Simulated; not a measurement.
# What is wrong with this input? (SiO₂)

The input below was meant for crystalline SiO₂, with PBE, plane waves and PAW.

```yaml
crystal:
  lattice:
    - [-2.37405, 2.37405, 3.744]
    - [2.37405, -2.37405, 3.744]
    - [2.37405, 2.37405, -3.744]
  atoms:
    - { symbol: Si, position: [0.0, 0.0, 0.0] }
    - { symbol: Si, position: [0.75, 0.25, 0.5] }
    - { symbol: O, position: [0.99838, 0.625, 0.87338] }
    - { symbol: O, position: [0.375, 0.24838, 0.37338] }
    - { symbol: O, position: [0.75162, 0.125, 0.12662] }
    - { symbol: O, position: [0.875, 0.00162, 0.62662] }
basis:
  ecutwfc: 90
kpoints:
  mp_grid: { grid: [8, 8, 8] }
hamiltonian:
  xc: pbe
scf:
  occupations: { method: gaussian, width: 0.02 }
  max_iter: 59
output:
  forces: true
  stress: true
  eigenvalues: true
```

Command:

```bash
dft run input.yaml --threads 1 --pin off --max-ram 2560MiB --backend cpu --events-out ev --progress --plain --runs-dir out
```

From the log (HF is the Harris–Foulkes energy, dr2 the density residual in eV):

```text
Warning: basis.ecutwfc = 90 eV is below the records' recommended 420 eV, and the density's cutoff is lower with it unless basis.ecutrho_ratio is high enough to keep the records' density cutoff: compare with a run at a higher cutoff
Pseudopotential: Si, paw, valence charge 4, recommended cutoff 420 eV (normal)
Pseudopotential: O, paw, valence charge 6, recommended cutoff 420 eV (normal)
Crystal: 6 atoms, lattice volume = 84.406 Å³
Basis set: ecut = 90 eV, 169 PW (Γ), exchange–correlation on 32×32×32 points (8 copies of the dense FFT grid, shifted against one another)
Bands: 22, of which v1, the nominal top of the filled ones, is band 16 counted from 1 (15 counted from 0)
Symmetry: 8 space group operations
Space group: I-42d (ITA 122), of the structure as read, at distance tolerance 4.4e-5 Å
k-points: 59 of 512 (time reversal used)
Initial density: superposition of atomic densities, corrected by the library's trained network
SCF iter   1: HF=-3401.382134 eV  Δρ=5.37e-1  dr2=1.61e2
SCF iter   2: HF=-3317.567315 eV  Δρ=2.00e-1  dr2=1.32e1
SCF iter   3: HF=-3311.286202 eV  Δρ=5.19e-2  dr2=7.73e-1
SCF iter   4: HF=-3311.050799 eV  Δρ=3.08e-3  dr2=8.72e-3
   ...
automatic band count: iteration 5 solves 21 bands in place of 22: the levels show a gap, and the empty bands left out lie too high to hold charge; the band table lists the bands solved (type scf.n_extra_bands for more)
SCF iter   7: HF=-3311.019323 eV  Δρ=7.96e-5  dr2=4.52e-6
SCF iter   8: HF=-3311.019322 eV  Δρ=4.23e-5  dr2=1.19e-6
SCF iter   9: F=-3311.019322 eV  HF=-3311.019322 eV  Δρ=3.09e-6  dr2=6.06e-9
SCF 1 converged in 9 iterations: F = -3311.019322 eV  dr2 = 6.06e-9
SCF converged after 9 iterations
Free energy (F): -3311.019322 eV
E sigma→0 (E₀):  -3311.019322 eV
Fermi energy:    5.570229 eV
--- Forces (eV/Å), atoms counted from 1 ---
  atom   1  Si    -0.00000000    -0.00000000     0.00000000
  atom   2  Si    -0.00000000     0.00000000     0.00000000
  atom   3  O     -0.00000000     7.45889145    -0.00000000
  atom   4  O      7.45889145     0.00000000     0.00000000
  atom   5  O     -0.00000000    -7.45889145     0.00000000
  atom   6  O     -7.45889145    -0.00000000     0.00000000
--- Stress (GPa, compression-positive) ---
       64.662526      -0.000000       0.000000
       -0.000000      64.662526       0.000000
       -0.000000       0.000000      58.192153
  P = ⅓ Tr σ = 62.5057 GPa (625.057 kbar)
```

Problem. The run finished without an error. What is wrong all the same?

Solution. The fault is a cutoff far under the potentials' need. The plane waves can't represent the pseudo-wavefunctions. The cure is the recommended cutoff.

Fix (which also takes the iteration limit of the reference run):

```diff
 basis:
-  ecutwfc: 90
+  ecutwfc: 420
 scf:
-  max_iter: 59
```

The mended run converges, with a gap on the mesh of 6.04 eV, a pressure of 3.52 GPa. The faulty run's energy lay 39.52 eV per atom higher.

The mended run took 15 s on 1 thread of Arm Neoverse V2 (shared host), peak memory 0.35 GiB.

This form isn't the usual stable structure of the compound.